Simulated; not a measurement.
**ThP: strain and displacement**

```
Th P
1.0
     0.00000    2.91350    2.91350
     2.91350    0.00000    2.91350
     2.91350    2.91350    0.00000
Th P
1 1
Direct
  0.00000 0.00000 0.00000
  0.50000 0.50000 0.50000
```

Atom numbers follow the list: Th1, P2.

The cell is COD entry 2300553, as deposited and not checked against the literature; nothing was relaxed.

Spin–orbit coupling is left out, though it moves levels of the heavy atoms by tenths of an eV or more.

Theory: DFT, PBE, all-electron PAW with datasets made for the crystal, scalar-relativistic.

The runs use a Γ-centred 12×12×12 k mesh, Fermi–Dirac smearing of 0.03 eV, cutoff 280 eV (chosen by the program for this cell), no spin polarisation.

The unchanged cell is at 1.80 GPa, so energy changes include a term −P ΔV where the volume moves.

In a metal, stresses and small energies carry noise from the k mesh.

x, y and z are the Cartesian axes of the cell as listed; fractional coordinates follow a strain, and an engineering shear is twice the off-diagonal strain component.

(1) One change gave: energy change +11 meV/atom; stress change (xx, yy, zz, yz, xz, xy) 3.46, 3.46, 0.72, 0.00, 0.00, 0.00 GPa, compression positive. Which change was it?
A. z strained by -4 % at fixed volume
B. atom 1 (Th) moved by (0.0566, 0.0566, 0.0000) Å
C. x and y strained by -1 %, z held

Results:

(1) C. For z strained by -4 % at fixed volume: energy change +53 meV/atom; stress change (xx, yy, zz, yz, xz, xy) -4.62, -4.62, 12.66, 0.00, 0.00, 0.00 GPa, compression positive. For atom 1 (Th) moved by (0.0566, 0.0566, 0.0000) Å: energy change +13 meV/atom; stress change (xx, yy, zz, yz, xz, xy) 0.35, 0.35, -0.01, 0.00, 0.00, -0.10 GPa, compression positive; change of the force on Th1 (-0.459, -0.459, 0.000) eV/Å.

Cost: 4 timed runs behind this (inputs of 2 atoms) took 13 to 47 s of wall time each, on one thread of Intel Xeon Platinum 8488C (Sapphire Rapids). Launch command: `dft run input.yaml --threads 1 --pin off --max-ram 2048MiB --backend cpu --events-out ev --progress --plain --runs-dir out`. The hosts were shared with other jobs. The program was a development build.
